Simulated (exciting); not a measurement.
# AgO (F-43m) in exciting: reference runs

How does AgO come out in PBEsol? The cell is run as given.

Program: exciting sodium. These are calculated values, not measurements. Logs are shortened: lines on timing, memory, paths and dates and some standing lists are left out, and cuts for length are marked.

## 1. The crystal as given

It takes space group F-43m (No. 216, cubic). The conventional cell has a = 4.816 Å, b = 4.816 Å, c = 4.816 Å, α = 90.00°, β = 90.00°, γ = 90.00°. Around Ag (site symmetry -43m) lie 4 O at 2.09 Å. O (site symmetry -43m) is surrounded by 4 Ag at 2.09 Å.

## 2. Single point, PBEsol

input.xml reads:

```xml
<input>
  <title>AgO</title>
  <structure speciespath="./" tshift="false">
    <crystal scale="1">
      <basevect>0.000000000000 4.550460508099 4.550460508099</basevect>
      <basevect>4.550460508099 0.000000000000 4.550460508099</basevect>
      <basevect>4.550460508099 4.550460508099 0.000000000000</basevect>
    </crystal>
    <species speciesfile="Ag.xml" rmt="2.3">
      <atom coord="0.000000000000 0.000000000000 0.000000000000"/>
    </species>
    <species speciesfile="O.xml" rmt="1.45">
      <atom coord="0.750000000000 0.750000000000 0.750000000000"/>
    </species>
  </structure>
  <groundstate do="fromscratch" ngridk="10 10 10" rgkmax="7.5" gmaxvr="14" lmaxapw="10" lmaxmat="10" lmaxvr="8" xctype="GGA_PBE_SOL" stype="Fermi Dirac" swidth="0.00183747" nempty="14" ValenceRelativity="iora*" epsengy="1e-05" epspot="1e-05" maxscl="60" tforce="true" outputlevel="normal"/>
</input>
```

Potentials or basis: all-electron LAPW+lo, shipped species files, valence relativity iora*.

The run is started by

```console
$ OMP_NUM_THREADS=1 exciting_smp
```

INFO.OUT:

```text
================================================================================
EXCITING SODIUM started
[... 10 lines left out ...]

 Lattice vectors (cartesian) :
      0.0000000000      4.5504605081      4.5504605081
      4.5504605081      0.0000000000      4.5504605081
      4.5504605081      4.5504605081      0.0000000000

 Reciprocal lattice vectors (cartesian) :
     -0.6903900491      0.6903900491      0.6903900491
      0.6903900491     -0.6903900491      0.6903900491
      0.6903900491      0.6903900491     -0.6903900491

 Unit cell volume                           :     188.4499578032
 Brillouin zone volume                      :       1.3162656884

 Species :    1 (Ag)
     parameters loaded from                 :    Ag.xml
     name                                   :    silver
     nuclear charge                         :     -47.00000000
     electronic charge                      :      47.00000000
     atomic mass                            :  196631.69970000
     muffin-tin radius                      :       2.30000000
     # of radial points in muffin-tin       :     400

     atomic positions (lattice) :
       1 :   0.00000000  0.00000000  0.00000000

 Species :    2 (O)
     parameters loaded from                 :    O.xml
     name                                   :    oxygen
     nuclear charge                         :      -8.00000000
     electronic charge                      :       8.00000000
     atomic mass                            :   29165.12203000
     muffin-tin radius                      :       1.45000000
     # of radial points in muffin-tin       :     250

     atomic positions (lattice) :
       1 :   0.75000000  0.75000000  0.75000000

 Total number of atoms per unit cell        :       2

 Spin treatment                             :    spin-unpolarised

 Number of Bravais lattice symmetries       :      48
 Number of crystal symmetries               :      24

 k-point grid                               :      10   10   10
 Total number of k-points                   :      73
 k-point set is reduced with crystal symmetries

 R^MT_min * |G+k|_max (rgkmax)              :       7.50000000
 Species with R^MT_min                      :       2 (O)
 Maximum |G+k| for APW functions            :       5.17241379
 Maximum |G| for potential and density      :      14.00000000

 G-vector grid sizes                        :      30    30    30
 Total number of G-vectors                  :    8801

 Maximum angular momentum used for
     APW functions                          :      10
     computing H and O matrix elements      :      10
     potential and density                  :       8
     inner part of muffin-tin               :       2

 Total nuclear charge                       :     -55.00000000
 Total electronic charge                    :      55.00000000
 Total core charge                          :      30.00000000
 Total valence charge                       :      25.00000000

 Number of empty states                     :      14
 Total number of valence states             :      27

 Maximum Hamiltonian size                   :     476
 Maximum number of plane-waves              :     459
 Total number of local-orbitals             :      17

 Exchange-correlation type                  :      22
     PBEsol, Phys. Rev. Lett. 100, 136406 (2008)
     Generalised gradient approximation (GGA)

 Smearing scheme                            :    Fermi-Dirac
 Smearing width                             :       0.00183747

 Using multisecant Broyden potential mixing
[... 6 lines left out ...]
* Groundstate module started                                                   *
********************************************************************************
 Output level for this task is set to normal

++++++++++++++++++++++++++++++++++++++++++++++++++++++++++++++++++++++++++++++++
[... 5 lines left out ...]
+ SCF iteration number :    1                                                  +
++++++++++++++++++++++++++++++++++++++++++++++++++++++++++++++++++++++++++++++++
 Total energy                               :     -5377.63330274
 _______________________________________________________________
 Fermi energy                               :         0.18843732
 Kinetic energy                             :      5643.15085778
 Coulomb energy                             :    -10865.70549349
 Exchange energy                            :      -151.91857373
 Correlation energy                         :        -3.16009330

 DOS at Fermi energy (states/Ha/cell)       :        86.65138195

 Electron charges :
     core                                   :        30.00000000
     core leakage                           :         0.00000073
     valence                                :        25.00000000
     interstitial                           :         3.07384337
     charge in muffin-tin spheres :
                  atom     1    Ag          :        44.70697502
                  atom     2     O          :         7.21918161
     total charge in muffin-tins            :        51.92615663
     total charge                           :        55.00000000

++++++++++++++++++++++++++++++++++++++++++++++++++++++++++++++++++++++++++++++++
+ SCF iteration number :    2                                                  +
++++++++++++++++++++++++++++++++++++++++++++++++++++++++++++++++++++++++++++++++
 Total energy                               :     -5392.61056936
 _______________________________________________________________
 Fermi energy                               :         0.18905122
 Kinetic energy                             :      5633.40829102
 Coulomb energy                             :    -10870.79888525
 Exchange energy                            :      -152.04994898
 Correlation energy                         :        -3.17002614

 DOS at Fermi energy (states/Ha/cell)       :        65.17756811

 Electron charges :
     core                                   :        30.00000000
     core leakage                           :         0.00000075
     valence                                :        25.00000000
     interstitial                           :         3.16373835
     charge in muffin-tin spheres :
                  atom     1    Ag          :        45.25350333
                  atom     2     O          :         6.58275832
     total charge in muffin-tins            :        51.83626165
     total charge                           :        55.00000000
[... 615 lines left out ...]
++++++++++++++++++++++++++++++++++++++++++++++++++++++++++++++++++++++++++++++++
+ SCF iteration number :   24                                                  +
++++++++++++++++++++++++++++++++++++++++++++++++++++++++++++++++++++++++++++++++
 Total energy                               :     -5389.71587068
 _______________________________________________________________
 Fermi energy                               :         0.20379677
 Kinetic energy                             :      5635.04952954
 Coulomb energy                             :    -10869.59795627
 Exchange energy                            :      -151.99805759
 Correlation energy                         :        -3.16938635

 DOS at Fermi energy (states/Ha/cell)       :        65.45498064

 Electron charges :
     core                                   :        30.00000000
     core leakage                           :         0.00000074
     valence                                :        25.00000000
     interstitial                           :         3.17191987
     charge in muffin-tin spheres :
                  atom     1    Ag          :        45.24880566
                  atom     2     O          :         6.57927447
     total charge in muffin-tins            :        51.82808013
     total charge                           :        55.00000000

 RMS change in effective potential (target) :  0.128473E-07  ( 0.100000E-04)
 Absolute change in total energy   (target) :  0.479472E-05  ( 0.100000E-04)
 Charge distance                   (target) :  0.103763E-07  ( 0.100000E-04)
 Abs. change in max-nonIBS-force   (target) :   0.00000      ( 0.500000E-04)

++++++++++++++++++++++++++++++++++++++++++++++++++++++++++++++++++++++++++++++++
| Convergency criteria checked for the last 2 iterations                       +
| Convergence targets achieved. Performing final SCF iteration                 +
++++++++++++++++++++++++++++++++++++++++++++++++++++++++++++++++++++++++++++++++
 Total energy                               :     -5389.71587173
 _______________________________________________________________
 Fermi energy                               :         0.20379677
 Kinetic energy                             :      5635.04952903
 Coulomb energy                             :    -10869.59795678
 Exchange energy                            :      -151.99805763
 Correlation energy                         :        -3.16938635

 DOS at Fermi energy (states/Ha/cell)       :        65.45497861

 Electron charges :
     core                                   :        30.00000000
     core leakage                           :         0.00000074
     valence                                :        25.00000000
     interstitial                           :         3.17191984
     charge in muffin-tin spheres :
                  atom     1    Ag          :        45.24880568
                  atom     2     O          :         6.57927448
     total charge in muffin-tins            :        51.82808016
     total charge                           :        55.00000000

++++++++++++++++++++++++++++++++++++++++++++++++++++++++++++++++++++++++++++++++
+ Self-consistent loop stopped                                                 +
++++++++++++++++++++++++++++++++++++++++++++++++++++++++++++++++++++++++++++++++
 STATE.OUT is written

--------------------------------------------------------------------------------
- Writing atomic positions and forces                                          -
--------------------------------------------------------------------------------

 Atomic positions (lattice) :
 atom     1  Ag  :     0.00000000    0.00000000    0.00000000
 atom     2   O  :     0.75000000    0.75000000    0.75000000

 Total atomic forces including IBS (cartesian) :
 atom     1  Ag  :    -0.00000000    0.00000000   -0.00000000
 atom     2   O  :     0.00000000    0.00000000    0.00000000

 Atomic force components including IBS (cartesian) :
 atom     1  Ag  :     0.00000000   -0.00000000   -0.00000000   HF force
                 :    -0.00000000   -0.00000000    0.00000000   core correction
                 :    -0.00000000    0.00000000    0.00000000   IBS correction
 atom     2   O  :    -0.00000000    0.00000000    0.00000000   HF force
                 :     0.00000000    0.00000000   -0.00000000   core correction
                 :     0.00000000   -0.00000000    0.00000000   IBS correction

********************************************************************************
* Groundstate module stopped                                                   *
********************************************************************************

================================================================================
| EXCITING SODIUM stopped                                                      =
================================================================================
```

Run time: 5.1 min. Hardware: 1 thread of AMD EPYC 7R43 (Zen 3), shared host; peak memory 0.14 GiB.

Results:

| Property | Result |
| --- | --- |
| Free energy | -146661.6596 eV |
| Band gap on the k mesh | none (metal or under the smearing width) |
| All electrons inside the program's atomic spheres | Ag 45.25; O 6.58 (radii Ag 2.3, O 1.45 bohr) |

Levels at points of the mesh, in eV from the Fermi level:
| k point | band 10 | band 11 | band 12 | band 13 | band 14 | band 15 | band 16 | band 17 |
| --- | --- | --- | --- | --- | --- | --- | --- | --- |
| (0.00, 0.00, 0.00) | -3.26 | 0.18 | 0.91 | 0.91 | 0.91 | 14.05 | 14.05 | 14.05 |
| (0.50, 0.00, 0.00) | -3.06 | -2.85 | -0.05 | -0.05 | 5.43 | 6.93 | 14.00 | 14.00 |
| (0.50, 0.50, 0.00) | -2.89 | -1.88 | -1.45 | -1.45 | 6.01 | 9.11 | 11.53 | 13.58 |

Caveat: the log's total energy holds no entropy term; the free energy is that total less TS from the occupations; an odd number of electrons without spin polarisation forces a metal; a magnetic or distorted state may lie lower.
